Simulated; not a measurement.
A run of the program is set up as follows.

input.yaml

```yaml
crystal:
  lattice:
    - [0.0, 3.169, 3.169]
    - [3.169, 0.0, 3.169]
    - [3.169, 3.169, 0.0]
  atoms:
    - { symbol: Ir, position: [0.0, 0.0, 0.0] }
    - { symbol: Sn, position: [0.75, 0.75, 0.75] }
    - { symbol: Sn, position: [0.25, 0.25, 0.25] }
kpoints:
  mp_grid: { grid: [7, 7, 7] }
  band_path:
    path:
      - [0.0, 0.0, 0.0]
      - [0.5, 0.0, 0.5]
      - [0.5, 0.25, 0.75]
      - [0.375, 0.375, 0.75]
      - [0.0, 0.0, 0.0]
      - [0.5, 0.5, 0.5]
      - [0.625, 0.25, 0.625]
      - [0.5, 0.25, 0.75]
    npoints: 8
scf:
  occupations: { method: fermi_dirac, width: 0.05 }
hamiltonian:
  xc: pbesol
  pseudopotentials: { kind: all_electron, lapw: { basis_error: 0.002 } }
output:
  forces: true
  stress: true
  eigenvalues: true
```

Potentials or basis: all-electron LAPW, scalar-relativistic.

The run is started by

```sh
$ dft run input.yaml --threads 2 --pin off --max-ram 8192MiB --backend cpu --events-out ev --progress --plain --runs-dir out
```

**Question.** What does it give for the band gap along the path?

**Answer.** None (metal or under the smearing width).

**Question.** Estimate the pressure.

**Answer.** 0.2 GPa.

Levels at the corners of the path, in eV from the Fermi level:
```
point  band 39  band 40  band 41  band 42  band 43  band 44  band 45  band 46  band 47  band 48
    Γ    -2.20    -2.13    -2.13     3.62     3.62     3.62     3.95     3.95     3.95     4.58
    X    -2.93    -2.48    -2.48    -2.17    -1.96     1.32     3.34     8.21     8.21     8.39
    W    -2.49    -2.49    -2.46    -2.01    -0.80     3.41     3.41     5.49     5.87     7.21
    K    -3.06    -2.70    -2.18    -1.51    -1.17     1.90     4.69     5.64     6.03     7.94
    Γ    -2.20    -2.13    -2.13     3.62     3.62     3.62     3.95     3.95     3.95     4.58
    L    -2.88    -2.05    -2.05    -0.04    -0.04     1.30     2.62     4.19     4.19     8.85
    U    -3.06    -2.70    -2.18    -1.51    -1.17     1.90     4.69     5.64     6.03     7.94
    W    -2.49    -2.49    -2.46    -2.01    -0.80     3.41     3.41     5.49     5.87     7.21
```

Caveat: spin-orbit coupling is left out, which moves the levels of the heavy elements.

Run time: the PBEsol band structure behind this (3 atoms in its input) needed 16 s of wall time on 2 threads of Arm Neoverse V1, with a peak memory of 0.38 GiB. The host was shared, so the time is rough. The program was a development build.
